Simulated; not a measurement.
Density of states of SbPt7 (Fm-3m, a = 8.050 Å, b = 8.050 Å, c = 8.050 Å, α = 90.00°, β = 90.00°, γ = 90.00°), in states per eV and primitive cell, averaged over bins of 0.3 eV. Level of theory: DFT PBE, scalar-relativistic, plane waves, PAW.

Plane waves to 420 eV, a k mesh through Γ of 8×8×8 on the computed 8-atom cell and Gaussian smearing (0.10 eV); no spin polarisation.

The cell is relaxed at this level. The states (both spins) are summed by tetrahedra on a 12×12×12 mesh at the self-consistent density. Energies are bin centres; the table starts no lower than −8 eV and ends at 6 eV, or lower where the solved bands end.

It is a metal at this level.

```tsv
E − E_F (eV)	total	Pt 5d	Pt 6s	Sb 5p	Sb 5s
-7.90	5.25	0.98	2.83	1.05	0.26
-7.60	0.55	0.10	0.29	0.14	0.01
-7.30	1.33	0.30	0.60	0.39	0.01
-7.00	2.23	0.65	0.90	0.61	0.02
-6.70	4.97	2.09	1.66	1.12	0.03
-6.40	6.84	4.01	1.52	1.23	0.01
-6.10	6.03	4.35	1.13	0.49	0.02
-5.80	6.68	5.29	1.05	0.27	0.02
-5.50	10.06	8.74	0.89	0.34	0.01
-5.20	11.38	10.00	1.00	0.27	0.01
-4.90	9.00	8.31	0.48	0.11	0.01
-4.60	9.83	8.95	0.31	0.38	0.04
-4.30	11.71	10.24	0.27	0.94	0.05
-4.00	15.86	14.11	0.54	0.83	0.02
-3.70	12.02	11.13	0.40	0.27	0.01
-3.40	10.74	9.91	0.53	0.04	0.01
-3.10	11.58	10.76	0.54	0.04	0.01
-2.80	9.42	8.66	0.45	0.07	0.01
-2.50	13.96	13.03	0.50	0.09	0.02
-2.20	16.63	15.69	0.47	0.10	0.05
-1.90	11.27	10.50	0.33	0.07	0.10
-1.60	11.24	9.99	0.44	0.08	0.37
-1.30	10.45	9.77	0.24	0.06	0.15
-1.00	7.87	7.18	0.30	0.04	0.16
-0.70	7.74	7.20	0.25	0.05	0.09
-0.40	9.26	8.86	0.20	0.06	0.04
-0.10	10.80	10.27	0.23	0.15	0.06
0.20	5.85	4.79	0.49	0.34	0.10
0.50	3.72	2.45	0.40	0.64	0.07
0.80	3.94	2.27	0.47	0.88	0.07
1.10	3.68	1.85	0.81	0.63	0.12
1.40	2.84	1.14	0.66	0.60	0.09
1.70	2.68	0.93	0.74	0.50	0.10
2.00	2.63	0.77	0.83	0.40	0.10
2.30	2.99	0.78	1.05	0.46	0.07
2.60	1.70	0.41	0.55	0.26	0.05
2.90	2.38	0.50	0.88	0.34	0.05
3.20	2.08	0.40	0.79	0.29	0.03
3.50	2.14	0.38	0.81	0.37	0.02
3.80	2.22	0.37	0.91	0.39	0.01
4.10	1.76	0.26	0.81	0.29	0.01
4.40	3.33	0.49	1.71	0.33	0.01
4.70	2.65	0.33	1.29	0.27	0.01
5.00	2.80	0.31	1.36	0.30	0.01
5.30	1.95	0.19	0.80	0.19	0.00
5.60	3.06	0.24	1.38	0.29	0.01
```

The columns after the total are the main Löwdin projections on the occupied valence shells of the potentials; 2 others are left out. The rest of the total lies in those, in shells that are empty in the free atom, which aren't projected, and between the atoms.

Spin-orbit coupling is left out, which matters for the bands of heavy elements.

Whether SbPt7 exists in this form wasn't checked.

Cost: 1 run of about 2.8 core-minutes, on Intel Xeon Platinum 8259CL (Skylake/Cascade Lake) (shared hosts).